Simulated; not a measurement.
## Calculated with an electronic-structure code: ZnAg, vacancy hop by nudged elastic band

Input:

```yaml
crystal:
  lattice:
    - [6.316198, 0.0, 0.0]
    - [0.0, 6.316198, 0.0]
    - [0.0, 0.0, 6.316198]
  atoms:
    - { symbol: Ag, position: [-0.00143718, -0.00242956, -0.00150887] }
    - { symbol: Zn, position: [0.2469857, 0.24519238, 0.25264965] }
    - { symbol: Ag, position: [0.00369398, 0.00187058, 0.50394575] }
    - { symbol: Zn, position: [0.25396977, 0.25375348, 0.75262343] }
    - { symbol: Ag, position: [6.411e-05, 0.50035553, 0.00320585] }
    - { symbol: Zn, position: [0.2478674, 0.7463498, 0.25059963] }
    - { symbol: Ag, position: [0.00286554, 0.49965077, 0.49904861] }
    - { symbol: Zn, position: [0.2529973, 0.74813482, 0.74389617] }
    - { symbol: Ag, position: [0.5009042, 1.057e-05, -0.00637943] }
    - { symbol: Zn, position: [0.74983715, 0.24998968, 0.24631237] }
    - { symbol: Ag, position: [0.50111532, -0.00423701, 0.49943036] }
    - { symbol: Zn, position: [0.7487182, 0.24558088, 0.74801206] }
    - { symbol: Ag, position: [0.49949968, 0.50132019, 0.00324897] }
    - { symbol: Zn, position: [0.74710718, 0.74919524, 0.24753333] }
    - { symbol: Zn, position: [0.75138586, 0.74885517, 0.75033507] }
kpoints:
  mp_grid: { grid: [2, 2, 2] }
magnetization:
  spin_polarized: false
scf:
  occupations: { method: fermi_dirac, width: 0.1 }
hamiltonian:
  pseudopotentials: { kind: paw }
  xc: pbe
basis:
  ecutwfc: 420
neb:
  images: 5
  relax_end_points: true
  climbing: true
  f_tol: 0.1
  max_iterations: 40
  order_check: false
  final_atoms:
    - { symbol: Ag, position: [-0.00143718, -0.00242956, -0.00150887] }
    - { symbol: Zn, position: [0.2469857, 0.24519238, 0.25264965] }
    - { symbol: Ag, position: [0.00369398, 0.00187058, 0.50394575] }
    - { symbol: Zn, position: [0.25396977, 0.25375348, 0.75262343] }
    - { symbol: Ag, position: [6.411e-05, 0.50035553, 0.00320585] }
    - { symbol: Zn, position: [0.2478674, 0.7463498, 0.25059963] }
    - { symbol: Ag, position: [0.00286554, 0.49965077, 0.49904861] }
    - { symbol: Zn, position: [0.2529973, 0.74813482, 0.74389617] }
    - { symbol: Ag, position: [0.5009042, 1.057e-05, -0.00637943] }
    - { symbol: Zn, position: [0.74983715, 0.24998968, 0.24631237] }
    - { symbol: Ag, position: [0.49521021, -0.49618266, 0.50516981] }
    - { symbol: Zn, position: [0.7487182, 0.24558088, 0.74801206] }
    - { symbol: Ag, position: [0.49949968, 0.50132019, 0.00324897] }
    - { symbol: Zn, position: [0.74710718, 0.74919524, 0.24753333] }
    - { symbol: Zn, position: [0.75138586, 0.74885517, 0.75033507] }
```

The command:

```bash
dft run input.yaml --threads 4 --pin off --max-ram 8192MiB --backend cpu --events-out ev --progress --plain --runs-dir out
```

Origin of the cell: a database entry, scaled a little.

The cell is 2×2×2 cells of ZnAg with one Ag taken out; atom 11 (Ag) hops into the empty site, 3.11 Å away before the end points are relaxed. All atoms were shaken by about 0.02 Å first.

Output (shortened):

```
Warning: neb: disabling space-group detection — the band's intermediate images generally break the endpoint symmetry, so no spatial operation reduces the k-mesh or symmetrises the density, ex […]
Pseudopotentials: kind: paw
Pseudopotential: Ag, paw, valence charge 19, recommended cutoff 420 eV (normal), Ag.paw
Pseudopotential: Zn, paw, valence charge 12, recommended cutoff 420 eV (normal), Zn.paw
Functional definition: PBE
  exchange = pbe_x(kappa = kappa, mu = beta*pi^2/3)
  correlation = pbe_c(beta = beta)
parallel-image band execution: 4 concurrent image workers
NEB image 0
Crystal: 15 atoms, lattice volume = 251.981 Å³
Basis set: ecut = 420 eV, 4945 PW (Γ), exchange–correlation on 90×90×90 points (8 copies of the dense FFT grid, shifted against one another)
Bands: 138, of which v1, the nominal top of the filled ones, is band 115 counted from 1 (114 counted from 0)
[… 6 lines left out …]
Initial density: superposition of atomic densities (neutral atoms: chi_scale 0, normalization atom), corrected by the library's trained network
Functional: x = pbe(κ = 0.804, μ = 0.219515), c = pbe(β = 0.066725)
SCF iter   1: F=—  HF=-79687.216700 eV  Δρ=2.46e-3  dr2=1.82e-2  defer=6
SCF iter   2: F=—  HF=-79687.223722 eV  Δρ=3.50e-3  dr2=3.22e-2  defer=26
SCF iter   3: F=—  HF=-79687.217292 eV  Δρ=1.51e-3  dr2=5.69e-3  defer=26
SCF iter   4: F=—  HF=-79687.216064 eV  Δρ=4.28e-4  dr2=4.40e-4  defer=26
SCF iter   5: F=—  HF=-79687.215957 eV  Δρ=5.39e-5  dr2=5.43e-6  defer=26
SCF iter   6: F=—  HF=-79687.215826 eV  Δρ=3.03e-5  dr2=1.93e-6  defer=26
SCF iter   7: F=-79687.215826 eV  HF=-79687.215826 eV  Δρ=7.52e-6  dr2=6.90e-8
NEB iter   1: max|band force component| = 2.952e0 eV/Å  barrier→ = 3.2846 eV  barrier← = 3.2846 eV  Δτ_max = 0.1996 Å  (58 SCF iters)
NEB iter   2: max|band force component| = 7.902e-1 eV/Å  barrier→ = 1.2521 eV  barrier← = 1.2521 eV  Δτ_max = 0.1702 Å  (43 SCF iters)
NEB iter   3: max|band force component| = 4.938e-1 eV/Å  barrier→ = 0.8478 eV  barrier← = 0.8478 eV  CI = image 3  Δτ_max = 0.0328 Å  (45 SCF iters)
NEB iter   4: max|band force component| = 7.547e-2 eV/Å  barrier→ = 0.8056 eV  barrier← = 0.8056 eV  CI = image 3  Δτ_max = 0.0132 Å  (37 SCF iters)
NEB iter   5: max|band force component| = 8.446e-2 eV/Å  barrier→ = 0.8021 eV  barrier← = 0.8021 eV  CI = image 3  Δτ_max = 0.0000 Å  (7 SCF iters)
--- NEB band (7 images, 5 band iterations, 190 SCF iterations, 36 more in tests of the images' electronic states and relaxations of end points) ---
  forward barrier  = 0.802051 eV
  backward barrier = 0.802051 eV
  lagrangian_above_aufbau_ev (what the smearing adds, to first order; not taken off the barriers): saddle image -0.113358 eV, end points -0.083002 and -0.082904 eV
  climbing image's point = of an order that was not read
  energies are F+E_penalty+E_count in eV, relative to image 0
  image     s (Å)  Δ vs image 0  max|band force component| (eV/Å)
      0    0.0000      0.000000                                 —
      1    0.6349      0.066703                          3.324e-2
      2    1.2696      0.469620                          8.446e-2
  *   3    1.9084      0.802051                          1.068e-2
      4    2.5450      0.471761                          8.418e-2
      5    3.1784      0.067889                          3.204e-2
      6    3.8120     -0.000001                                 —
```

The converged band:

```tsv
image	path over all atoms (Å)	ΔF (eV)	Ag x	y	z (Å)
0	0.00	0.000	3.16	-0.01	3.16
1	0.63	0.067	3.16	-0.37	3.16
2	1.27	0.470	3.16	-0.94	3.16
3	1.91	0.802	3.16	-1.58	3.16
4	2.55	0.472	3.16	-2.22	3.16
5	3.18	0.068	3.16	-2.79	3.16
6	3.81	0.000	3.16	-3.16	3.16
```

Relaxed start, forces in eV/Å:

```xyz
15
Lattice="6.316 0.000 0.000 0.000 6.316 0.000 0.000 0.000 6.316" Properties=species:S:1:pos:R:3:forces:R:3 pbc="T T T" image=0
Ag    0.004   -0.007   -0.007    0.001    0.000   -0.001
Zn    1.615    1.605    1.612    0.004    0.004    0.002
Ag    0.003   -0.006    3.160   -0.001   -0.001   -0.001
Zn    1.621    1.613    4.697    0.002    0.001   -0.003
Ag    0.003    3.152   -0.003    0.000    0.000    0.000
Zn    1.614    4.697    1.613    0.004   -0.002    0.003
Ag    0.000    3.150    3.154    0.000    0.000    0.000
Zn    1.621    4.690    4.695    0.002   -0.002   -0.001
Ag    3.158   -0.008   -0.004    0.000    0.000    0.001
Zn    4.706    1.603    1.609   -0.003    0.003    0.004
Ag    3.161   -0.007    3.155    0.000    0.001    0.000
Zn    4.701    1.610    4.699   -0.002    0.003   -0.002
Ag    3.160    3.152    0.004    0.000   -0.001   -0.002
Zn    4.707    4.699    1.611   -0.002   -0.003    0.004
Zn    4.701    4.692    4.698   -0.003   -0.002   -0.003
```

Highest image (3), forces in eV/Å:

```xyz
15
Lattice="6.316 0.000 0.000 0.000 6.316 0.000 0.000 0.000 6.316" Properties=species:S:1:pos:R:3:forces:R:3 pbc="T T T" image=3
Ag    0.002    0.225   -0.005    0.000   -0.009    0.000
Zn    1.802    1.572    1.800    0.002    0.000    0.003
Ag    0.002    0.005    3.158    0.001    0.011    0.000
Zn    1.802    1.578    4.513    0.003    0.000   -0.002
Ag    0.000    2.922    0.000    0.000    0.010    0.001
Zn    1.373    4.733    1.370    0.005    0.000    0.006
Ag    0.000    3.142    3.155    0.000   -0.010    0.000
Zn    1.374    4.729    4.942    0.004   -0.001   -0.005
Ag    3.159    0.005   -0.004    0.000    0.011   -0.002
Zn    4.516    1.570    1.800   -0.002    0.000    0.003
Ag    3.159   -1.584    3.156    0.001    0.000   -0.001
Zn    4.516    1.576    4.513   -0.003    0.000   -0.002
Ag    3.160    3.142    0.002    0.000   -0.010   -0.001
Zn    4.945    4.735    1.370   -0.006    0.000    0.006
Zn    4.944    4.730    4.942   -0.005   -0.001   -0.005
```

Relaxed end, forces in eV/Å:

```xyz
15
Lattice="6.316 0.000 0.000 0.000 6.316 0.000 0.000 0.000 6.316" Properties=species:S:1:pos:R:3:forces:R:3 pbc="T T T" image=6
Ag    0.000   -0.002   -0.002    0.000   -0.001    0.000
Zn    1.615    1.539    1.614    0.004   -0.003    0.003
Ag    0.001   -0.003    3.159   -0.001    0.000   -0.001
Zn    1.616    1.543    4.702    0.003   -0.004   -0.005
Ag   -0.001    3.154    0.000    0.000   -0.002    0.000
Zn    1.613    4.770    1.615    0.003    0.003    0.002
Ag   -0.001    3.153    3.158    0.000    0.001    0.000
Zn    1.615    4.768    4.701    0.002    0.004   -0.002
Ag    3.157   -0.005   -0.001    0.001    0.001    0.002
Zn    4.700    1.538    1.615   -0.002   -0.003    0.004
Ag    3.158   -3.160    3.156    0.001   -0.002    0.000
Zn    4.698    1.538    4.699   -0.002   -0.001   -0.001
Ag    3.159    3.155    0.002    0.000    0.000   -0.002
Zn    4.704    4.770    1.613   -0.005    0.004    0.005
Zn    4.702    4.769    4.701   -0.003    0.004   -0.003
```

Barrier of this path: 0.80 eV forwards, 0.80 eV backwards, after 5 band iterations.

Caveats: no moments, though an odd count or open d shells may carry them; the k mesh is coarse if the cell is a metal; a small cell with a neutral vacancy and no spin, whose shape can make like sites unlike; the cell is held at a rescaled volume, and strain moves barriers; the hop was drawn among near neighbours and need not be the easiest path; few images and a loose tolerance, and neither the top nor the ends were tested for their order.

The run took 68 s on 4 threads of AMD EPYC 9R45 96-Core Processor (Zen 5), on a shared host, peak memory 2 GiB, from the program's own first density.
